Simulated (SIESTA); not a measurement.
Crystal: NbRu.

```
CELL_PARAMETERS angstrom
3.18400 0.00000 0.00000
0.00000 3.18400 0.00000
0.00000 0.00000 3.18400
ATOMIC_POSITIONS crystal
Ru 0.50000 0.50000 0.50000
Nb 0.00000 0.00000 0.00000
```

```yaml
Program: SIESTA 5.4.2
Task: single point
Functional: PBE
Potentials_or_basis: PseudoDojo 0.4 standard (PBE files)
Basis: DZP (energy shift 0.002 Ry; radii capped at 9.5 bohr)
Grid_cutoff: 800 Ry
Energy_shift: 0.002 Ry
k_mesh: 8 × 8 × 8
Occupations: fermi-dirac, width 0.05 eV
Spin: no spin polarisation
```

On this cell: pressure -1.3 GPa; largest force zero by symmetry; band gap on the k mesh none (metal or under the smearing width).

The same run follows on a disturbed copy (atoms moved at random, drawn with an rms of 0.05 Å):

```xyz
2
Lattice="3.1840 0.0000 0.0000 0.0000 3.1840 0.0000 0.0000 0.0000 3.1840" Properties=species:S:1:pos:R:3 pbc="T T T"
Ru    1.6034    1.6182    1.6221
Nb    0.0270   -0.0003    0.0030
```

Task: What does the disturbed cell give?

Result: The energy (extrapolated to zero smearing) moves by +1.2 meV/atom; pressure -1.2 GPa; largest force 0.126 eV/Å; band gap on the k mesh none (metal or under the smearing width).

Forces in eV/Å, atoms in the order of the input:
```
Ru   0.048 -0.082 -0.083
Nb  -0.048  0.082  0.083
```

Caveats: semicore shells carry a single zeta, which can move pressures by several GPa and volumes by a few percent; the basis of atomic orbitals isn't converged, which shifts pressures, moduli and gaps.

Cost: of two timed runs behind this (PBE single point; inputs of 2 atoms), the shorter took 2.4 min of wall time and the longer 2.5 min, on one thread of Arm Neoverse V2. Launch command: `siesta NbRu.fdf > NbRu.out 2>&1`. The hosts were shared with other jobs.
